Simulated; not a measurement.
**SrAl$_{2}$H$_{2}$: what symmetry allows forces and stress to be**

```
Sr Al H
1.0
     4.52530    0.00000    0.00000
    -2.26265    3.91902    0.00000
     0.00000    0.00000    4.72140
Sr Al H
1 2 2
Direct
  0.00000 0.00000 0.00000
  0.33333 0.66667 0.50656
  0.66667 0.33333 0.54110
  0.33333 0.66667 0.09760
  0.66667 0.33333 0.90240
```

Theory: DFT PBE, scalar-relativistic, plane waves, PAW.

Cutoff 420 eV; k points 9×9×8 on the computed 5-atom cell (Γ-centred); Gaussian smearing, width 0.10 eV; no spin polarisation.

This distorted cell has space group P3m1, with 6 operations.

Q: Without a calculation: in which directions can each atom feel a force?

A: A force must be left unchanged by every operation that keeps its atom in place, so it lies in the space that those operations leave fixed. Atoms that the group maps onto each other feel forces of one size.
```csv
atom,site symmetry,operations at the site,equivalent to atom,allowed force (Cartesian)
Sr1,3m.,6,1,"along (0.00, 0.00, 1.00)"
Al2,3m.,6,2,"along (0.00, 0.00, 1.00)"
Al3,3m.,6,3,"along (0.00, 0.00, 1.00)"
H4,3m.,6,4,"along (0.00, 0.00, 1.00)"
H5,3m.,6,5,"along (0.00, 0.00, 1.00)"
```

That leaves 5 independent force components of 15, tied by 1 condition that the forces sum to zero, so 4 remain. A relaxation in this cell that keeps the symmetry moves the atoms in these directions alone.

Q: And the stress tensor?

A: It must be invariant under the point group, which leaves 2 independent components: yz, xz, xy vanish; xx = yy.

Q: Do the computed values obey this?

A: Yes. Forces (eV/Å):
```
Sr1  0.000  0.000  0.276
Al2  0.000  0.000 -1.175
Al3  0.000  0.000  0.106
H4   0.000  0.000  0.603
H5   0.000  0.000  0.189
```

Stress (GPa, compression positive, xx yy zz yz xz xy): 0.59 0.59 -2.19 0.00 0.00 0.00. The program imposes the same operations on density, forces and stress, so this confirms the analysis and is no independent test of the calculation.

Timing: the PBE single point behind this (5 atoms in its input) took 15 s of wall time on one thread (processor not recorded). Command: `dft run input.yaml --threads 1 --pin off --max-ram 1331MiB --backend cpu --events-out ev --progress --plain --runs-dir out`. The program was a development build.
